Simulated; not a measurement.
The system is Y.

```xyz
2
Lattice="3.6474 0.0000 0.0000 -1.8237 3.1587 0.0000 0.0000 0.0000 5.7306" Properties=species:S:1:pos:R:3 pbc="T T T"
Y     1.8237    1.0529    4.2980
Y     0.0000    2.1058    1.4326
```

Base run:

| Property | Result |
| --- | --- |
| Program | unnamed code |
| Functional | PBE |
| Potentials or basis | all-electron LAPW, scalar-relativistic |
| Cutoff | 133 eV |
| Density cutoff | 532 eV |
| Basis error allowed | 0.001 eV/atom |
| k mesh | 8 × 8 × 5 |
| Occupations | fermi-dirac, width 0.05 eV |
| Spin | no spin polarisation |

Its results: pressure -0.1 GPa.

**Question.** After a change of settings the same cell gave: pressure -2.0 GPa. Which change was it?
A. functional from PBE to LDA
B. functional from PBE to PBEsol
C. functional from PBE to r2SCAN
D. occupations from fermi-dirac, width 0.05 eV to gaussian, width 0.05 eV

**Answer.** B.

PBEsol binds more tightly than PBE, so the same cell stands under less pressure.

Not every run made on this cell is shown here.

Run times: 9 timed runs behind this (inputs of 2 atoms) needed 5.4 to 41 s of wall time each (median 7.4 s), on one thread of various Arm Neoverse and Intel Xeon processors. The hosts were shared, and the program was a development build.
